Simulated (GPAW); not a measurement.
Set up this calculation in GPAW 26.7.0, as an ASE script.

* Task: single point
* Functional: PBE
* Potentials or basis: GPAW PAW data sets (gpaw-data 1.2.1)
* Cutoff: 650 eV
* Basis: pw
* k mesh: 5 × 5 × 4
* Occupations: fermi-dirac, width 0.05 eV
* Spin: no spin polarisation
* Maxiter: 120
* Convergence: default

PbO (Litharge):

```
Pb O
1.0
     3.99000    0.00000    0.00000
     0.00000    3.99000    0.00000
     0.00000    0.00000    5.01000
Pb O
2 2
Direct
  0.50000 0.00000 0.76000
  0.00000 0.50000 0.24000
  0.50000 0.50000 0.00000
  0.00000 0.00000 0.00000
```

One way to write it, as run:

run.py

```python
from ase import Atoms
from ase.dft.bandgap import bandgap
from ase.io import write
from ase.units import GPa
from gpaw import GPAW, PW

atoms = Atoms(['Pb', 'Pb', 'O', 'O'],
              cell=[[3.99, 0.0, 0.0],
                    [0.0, 3.99, 0.0],
                    [0.0, 0.0, 5.01]],
              scaled_positions=[[0.5, 0.0, 0.76],
                                [0.0, 0.5, 0.24],
                                [0.5, 0.5, 0.0],
                                [0.0, 0.0, 0.0]],
              pbc=True)

calc = GPAW(mode=PW(650),
            xc='PBE',
            kpts={'size': (5, 5, 4), 'gamma': True},
            occupations={'name': 'fermi-dirac', 'width': 0.05},
            nbands=33,
            maxiter=120,
            txt='gpaw.txt')
atoms.calc = calc
energy = atoms.get_potential_energy()
forces = atoms.get_forces()
stress = atoms.get_stress()
calc.write('gs.gpw')
write('result.traj', atoms)
print(f'Energy: {energy:.6f} eV')
print('Forces (eV/A):')
print(forces.round(4))
print('Stress (GPa):', (stress / GPa).round(3))
print('Fermi level:', round(calc.get_fermi_level(), 4), 'eV')
print(f'Gap: {bandgap(calc)[0]:.4f} eV, direct: {bandgap(calc, direct=True)[0]:.4f} eV')
```

Potentials or basis: GPAW PAW data sets (gpaw-data 1.2.1), pw.

The run is started by

```sh
$ OMP_NUM_THREADS=1 python run.py
```

It gave:

```yaml
Pressure: 1.2 GPa
Largest_force: 0.079 eV/Å
Band_gap_on_the_k_mesh: 1.59 eV, indirect (least direct gap 2.39 eV)
```

Caveat: the cutoff is short for stress and forces, so pressures can be off by a GPa or more; spin-orbit coupling is left out, which as a rule narrows the gap of such compounds by several tenths of an eV; an odd mesh through Γ misses points on the zone boundary, where band edges often lie.

Run time: 65 s on 1 thread of Intel(R) Xeon(R) Processor @ 2.50GHz (Skylake/Cascade Lake), with other jobs on the host, peak memory 0.19 GiB.
